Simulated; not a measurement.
Crystal: SmSi2Ir2.

```xyz
5
Lattice="-2.0315 2.0315 5.0080 2.0315 -2.0315 5.0080 2.0315 2.0315 -5.0080" Properties=species:S:1:pos:R:3 pbc="T T T"
Ir    2.0315    0.0000    2.5040
Ir    0.0000    2.0315    2.5040
Sm    0.0000    0.0000    0.0000
Si    0.0000    0.0000    6.2600
Si    0.0000    0.0000    3.7560
```

Alike in all runs: program unnamed; functional PBEsol; potentials or basis built-in PAW; cutoff 420 eV (not typed: the program's choice for these potentials); k mesh 9 × 9 × 9; occupations fermi-dirac, width 0.05 eV.

Starts and where they ended:

```csv
start,free energy over the lowest (meV/atom),net moment (μB),site or absolute moments (μB),gap
"collinear spin, random start of up to 4.02 μB",0.0,5.65,Ir -0.02; Sm +5.48; Si -0.00,none (metal or under the smearing width)
"collinear spin, ferrimagnetic start of up to 5 μB",0.0,5.65,Ir -0.02; Sm +5.48; Si -0.00,none (metal or under the smearing width)
no spin polarisation,882.8,-,-,none (metal or under the smearing width)
"collinear spin, antiferromagnetic start of up to 5 μB",0.0,5.65,Ir -0.02; Sm +5.48; Si -0.00,none (metal or under the smearing width)
"collinear spin, ferromagnetic start of up to 6.5 μB",0.0,5.65,Ir -0.02; Sm +5.48; Si -0.00,none (metal or under the smearing width)
"collinear spin, ferromagnetic start of up to 5 μB",0.0,5.65,Ir -0.02; Sm +5.48; Si -0.00,none (metal or under the smearing width)
```

Allowing spin polarisation gains 883 meV/atom. A still lower state may exist.

Caveats: without U or exact exchange the f levels are misplaced, which can close gaps and shift moments and volumes; the magnetic or orbital state may not be the lowest (some runs).

Run times: 6 timed runs behind this (PBEsol single point; inputs of 5 atoms) took 19 to 97 s of wall time each (median 83 s), on one thread of Intel Xeon at 2.3 GHz. Launch command: `dft run input.yaml --threads 1 --pin off --max-ram 3584MiB --backend cpu --events-out ev --progress --plain --runs-dir out`. The hosts were shared, so the times are rough. The program was a development build.
